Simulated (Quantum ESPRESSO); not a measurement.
The system is Li4HN.

```
N Li H
1.0
    -2.43825    2.43825    4.93845
     2.43825   -2.43825    4.93845
     2.43825    2.43825   -4.93845
N Li H
2 8 2
Direct
  0.00000 0.00000 0.00000
  0.75000 0.25000 0.50000
  0.78710 0.29870 0.89960
  0.63750 0.03710 0.98840
  0.39910 0.88750 0.10040
  0.04870 0.64910 0.01160
  0.96290 0.95130 0.60040
  0.11250 0.21290 0.51160
  0.35090 0.36250 0.39960
  0.70130 0.60090 0.48840
  0.50000 0.50000 0.00000
  0.25000 0.75000 0.50000
```

Base run:

* Program: Quantum ESPRESSO 7.5
* Functional: PBE
* Potentials or basis: PseudoDojo 0.4.1 SR PBE standard
* Cutoff: 1143 eV
* Density cutoff: 4572 eV
* k mesh: 8 × 8 × 8
* Occupations: fermi-dirac, width 0.05 eV
* Spin: no spin polarisation

Its results: band gap on the k mesh 2.08 eV, indirect (least direct gap 2.44 eV); pressure -0.3 GPa; largest force 0.062 eV/Å.

Problem. The run is repeated on the same cell with these changes: functional from PBE to LDA; potentials or basis from PseudoDojo 0.4.1 SR PBE standard to PseudoDojo 0.4.1 SR LDA standard. What comes out?

Solution. Band gap on the k mesh 2.02 eV, indirect (least direct gap 2.38 eV); pressure -4.0 GPa; largest force 0.065 eV/Å.

Wall time of the runs with 12 atoms in the input: LDA band structure, 13 min; PBE band structure, 14 min. They ran on one thread of AMD EPYC 7R43 (Zen 3). This isn't a like-for-like benchmark. The hosts were shared, so the times are rough.
